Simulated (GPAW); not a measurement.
A run of GPAW 26.7.0 is set up as follows.

Contents of run.py:

```python
from ase import Atoms
from ase.eos import EquationOfState
from ase.io import Trajectory
from ase.units import GPa
from gpaw import GPAW, PW, setup_paths

setup_paths.insert(0, '.')

atoms = Atoms(['Te', 'Te', 'Si'],
              cell=[[3.8004703723, 0.0, 0.0],
                    [-1.9002351861, 3.2913038887, 0.0],
                    [0.0, 0.0, 7.0790864]],
              scaled_positions=[[0.6666666667, 0.3333333333, 0.2265916],
                                [0.3333333333, 0.6666666667, 0.7734084],
                                [0.0, 0.0, 0.0]],
              pbc=True)

traj = Trajectory('eos.traj', 'w')
volumes, energies = [], []
for x in [0.94, 0.96, 0.98, 1.0, 1.02, 1.04, 1.06]:
    a = atoms.copy()
    a.set_cell(atoms.cell * x**(1 / 3), scale_atoms=True)
    calc = GPAW(mode=PW(600),
                xc='PBEsol',
                kpts={'size': (8, 8, 4), 'gamma': True},
                occupations={'name': 'fermi-dirac', 'width': 0.05},
                nbands=17,
                convergence={'density': 1e-05, 'energy': 1e-05},
                maxiter=150,
                txt=f'eos-{x:.2f}.txt')
    a.calc = calc
    energies.append(a.get_potential_energy(force_consistent=True))
    volumes.append(a.get_volume())
    p = -a.get_stress()[:3].mean() / GPa
    calc.write(f'eos-{x:.2f}.gpw')
    traj.write(a)
    print(f'{x:.2f} {volumes[-1]:10.4f} A^3 {energies[-1]:14.6f} eV {p:9.3f} GPa', flush=True)

v0, e0, B = EquationOfState(volumes, energies, eos='birchmurnaghan').fit()
print(f'V0 = {v0:.4f} A^3, E0 = {e0:.6f} eV, B0 = {B / GPa:.2f} GPa')
```

Potentials or basis: PAW data sets generated in the run's folder for this functional, pw.

Run with:

```bash
$ gpaw-setup -f PBEsol Si Te
$ OMP_NUM_THREADS=1 python run.py
```

Problem. Predict the equilibrium volume.

Solution. 28.60 Å³/atom.

Problem. Estimate the pressure derivative of the bulk modulus.

Solution. 4.6.

Problem. What does it give for the bulk modulus at fixed shape and positions?

Solution. 59 GPa.

Energy against volume, from the lowest point:
| volume (Å³/atom) | energy (meV/atom) |
| --- | --- |
| 27.745 | 4.50 |
| 28.336 | 0.00 |
| 28.926 | 0.19 |
| 29.516 | 4.57 |
| 30.107 | 12.68 |
| 30.697 | 24.10 |
| 31.287 | 38.46 |

Caveat: the cell was scaled at fixed shape and fractional positions, which overstates the stiffness of a crystal with free parameters, most of all of layers and chains; this functional lacks dispersion, which binds the layers, so the pressure and a relaxed spacing across them are unreliable. Spin-orbit coupling is left out, which matters for the levels of Te.

Timing: the PBEsol equation of state behind this (3 atoms in its input) took 2.8 min (wall time) on one thread of Arm Neoverse V2. The host was shared with other jobs.
